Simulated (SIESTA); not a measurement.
CaGe2:

```
Ge Ca
1.0
     1.98769    1.14759    5.24761
    -1.98769    1.14759    5.24761
     0.00000   -2.29518    5.24761
Ge Ca
2 1
Cartesian
  0.0000 0.0000 3.1718
  0.0000 0.0000 12.5710
  0.0000 0.0000 0.0000
```

The cell comes from a database or a generator and needn't be the stable form of this composition.

- Program: SIESTA 5.4.2
- Task: single point
- Functional: PBE
- Potentials or basis: PseudoDojo 0.4 standard (PBE files)
- Basis: DZP (energy shift 0.002 Ry; d shell added on Ca)
- Grid cutoff: 800 Ry
- Energy shift: 0.002 Ry
- k mesh: 8 × 8 × 8
- Occupations: fermi-dirac, width 0.05 eV
- Spin: no spin polarisation

On this cell: pressure 2.9 GPa; largest force 0.525 eV/Å; band gap on the k mesh none (metal or under the smearing width).

The same run follows on a disturbed copy (atoms moved at random, drawn with an rms of 0.05 Å):

```
CELL_PARAMETERS angstrom
1.98769 1.14759 5.24761
-1.98769 1.14759 5.24761
0.00000 -2.29518 5.24761
ATOMIC_POSITIONS crystal
Ge 0.19974 0.21388 0.18977
Ge 0.79765 0.80482 0.80045
Ca 0.00175 0.00168 0.99989
```

Q: What changes?

A: The energy (extrapolated to zero smearing) moves by +12.5 meV/atom; pressure 3.3 GPa; largest force 0.898 eV/Å; band gap on the k mesh none (metal or under the smearing width).

Forces in eV/Å, atoms in the order of the input:
```
Ge   0.134 -0.339  0.821
Ge  -0.092  0.307 -0.820
Ca  -0.042  0.032 -0.001
```

Stress tensor (GPa, compression positive):
```
 4.05 -0.18  0.13
-0.18  2.86 -0.46
 0.13 -0.46  3.06
```

Caveats: semicore shells carry a single zeta, which can move pressures by several GPa and volumes by a few percent; the basis of atomic orbitals isn't converged, which shifts pressures, moduli and gaps.

Timing: of two timed runs behind this (PBE single point; inputs of 3 atoms), the shorter needed 3.8 min of wall time and the longer 4 min, on one thread of Arm Neoverse V1. Launch command of the longer: `siesta < CaGe2.fdf > CaGe2.out 2>&1`. The hosts were shared with other jobs, which can slow a run.
